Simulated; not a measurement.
Ti2O, one cell by several methods

```yaml
crystal:
  lattice:
    - [2.91940, 0.00000, 0.00000]
    - [-1.45970, 2.52827, 0.00000]
    - [0.00000, 0.00000, 4.71300]
  atoms:
    - { symbol: Ti, position: [0.66667, 0.33333, 0.27874] }
    - { symbol: Ti, position: [0.33333, 0.66667, 0.72126] }
    - { symbol: O, position: [0.00000, 0.00000, 0.00000] }
```

Atoms are numbered in the order listed.

Conventional cell: a = 2.919 Å, b = 2.919 Å, c = 4.713 Å, α = 90.00°, β = 90.00°, γ = 120.00°. Around Ti (atom 1) lie 3 O at 2.14 Å. Around O (atom 3) lie 6 Ti at 2.14 Å.

The geometry is COD entry 1532773, unchecked; take it as a test cell.

All numbers are computed: DFT, PBEsol, PAW with the program's default frozen-core files, scalar-relativistic; DFT, PBEsol, all-electron PAW with datasets made for the crystal, scalar-relativistic; DFT, PBEsol, all-electron LAPW, scalar-relativistic.

For PAW: a Γ-centred 13×13×7 k mesh, Fermi–Dirac smearing of 0.05 eV, cutoff 420 eV, no spin polarisation; the PAW files were made with PBE, and the program remakes their frozen cores for this functional. The crystal-made all-electron datasets (AE datasets) take a cutoff of 380 eV at this cell. LAPW targets a basis error of 1 meV/atom. The runs share mesh, smearing and spin set-up. Plane-wave (PAW) pressures include the program's estimate of the Pulay term.

Stress and pressure are positive in compression.

Levels count from the Fermi level.

```csv
quantity,PAW,AE datasets,LAPW
pressure (GPa),4.44,4.44,4.44
stress xx (GPa),2.81,2.82,2.83
stress zz (GPa),7.70,7.68,7.68
"force on Ti1, z (eV/Å)",-1.314,-1.316,-1.316
highest filled level at Γ (eV),-0.454,-0.451,-0.451
lowest empty level at Γ (eV),0.331,0.330,0.330
highest filled level at A (eV),-1.614,-1.613,-1.613
lowest empty level at A (eV),0.060,0.060,0.060
```

Time and hardware: 3 timed runs behind this (inputs of 3 atoms) took 31 to 59 s of wall time each, on one thread of Arm Neoverse V2. Launch command: `dft run input.yaml --threads 1 --pin off --max-ram 4096MiB --backend cpu --events-out ev --progress --plain --runs-dir out`. The hosts were shared with other jobs. The program was a development build.
